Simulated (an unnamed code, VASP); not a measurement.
LiBr in VASP and in the unnamed code

The input INCAR:

```
PREC     = Accurate       # precision mode
ENCUT    = 520            # plane-wave cutoff, eV
EDIFF    = 1E-7           # SCF threshold, eV
ISMEAR   = 0              # smearing method
SIGMA    = 0.05           # smearing width, eV
LREAL    = F              # projectors in reciprocal space
LASPH    = T              # aspherical terms in the spheres
NELM     = 80             # most SCF steps
ALGO     = Fast           # electronic algorithm
ISIF     = 2              # what is computed and relaxed
LWAVE    = F              # write WAVECAR
LCHARG   = F              # write CHGCAR
GGA      = PS             # functional
NBANDS   = 18             # bands
```

The input KPOINTS:

```
regular mesh
0
Gamma
  6 6 4
```

Contents of POSCAR:

```
LiBr
1.0
    4.0156748491      0.0000000000      0.0000000000
   -2.0078374245      3.4776764326      0.0000000000
    0.0000000000      0.0000000000      6.5928921176
Li Br
2 2
Direct
    0.6666666667      0.3333333333      0.8768752400
    0.3333333333      0.6666666667      0.3768752400
    0.6666666667      0.3333333333      0.4981227600
    0.3333333333      0.6666666667      0.9981227600
```

Input for the unnamed code:

```yaml
crystal:
  lattice:
    - [4.0156748491, 0.0, 0.0]
    - [-2.0078374245, 3.4776764326, 0.0]
    - [0.0, 0.0, 6.5928921176]
  atoms:
    - { symbol: Li, position: [0.6666666667, 0.3333333333, 0.87687524] }
    - { symbol: Li, position: [0.3333333333, 0.6666666667, 0.37687524] }
    - { symbol: Br, position: [0.6666666667, 0.3333333333, 0.49812276] }
    - { symbol: Br, position: [0.3333333333, 0.6666666667, 0.99812276] }
basis:
  ecutwfc: 420
kpoints:
  mp_grid: { grid: [6, 6, 4] }
hamiltonian:
  xc: pbesol
scf:
  occupations: { method: gaussian, width: 0.05 }
output:
  forces: true
  stress: true
  eigenvalues: true
```

Change from the starting cell: strain -0.030 along x and y, -0.015 along z, atoms carried along.

Alike in both runs: task single point; functional PBEsol; k mesh 6 × 6 × 4; occupations gaussian, width 0.05 eV; no spin polarisation.

```csv
,VASP,unnamed code
version,VASP 6.6.1,unnamed code
potentials or method,"VASP PAW PBE potentials, release 64 (Li_sv, Br)","scalar-relativistic, plane waves, PAW"
plane-wave cutoff (eV),520,420
valence electrons in the cell,20,20
```

|  | VASP | unnamed code | unnamed code less VASP |
| --- | --- | --- | --- |
| gap on the k mesh at the Fermi level (eV) | 5.04 | 5.03 | -0.002 |
| least direct gap on the mesh (eV) | 5.04 | 5.03 | -0.002 |
| rms of the force components (eV/Å) | 0.034 | 0.034 | -0.0008 |

Atom by atom the forces differ by 0.001 eV/Å (rms over components). With one functional, cell and mesh, what is left measures potentials, basis and numerics.

Caveats: the PAW data sets were made with another functional, which shifts forces and pressure a little (VASP).
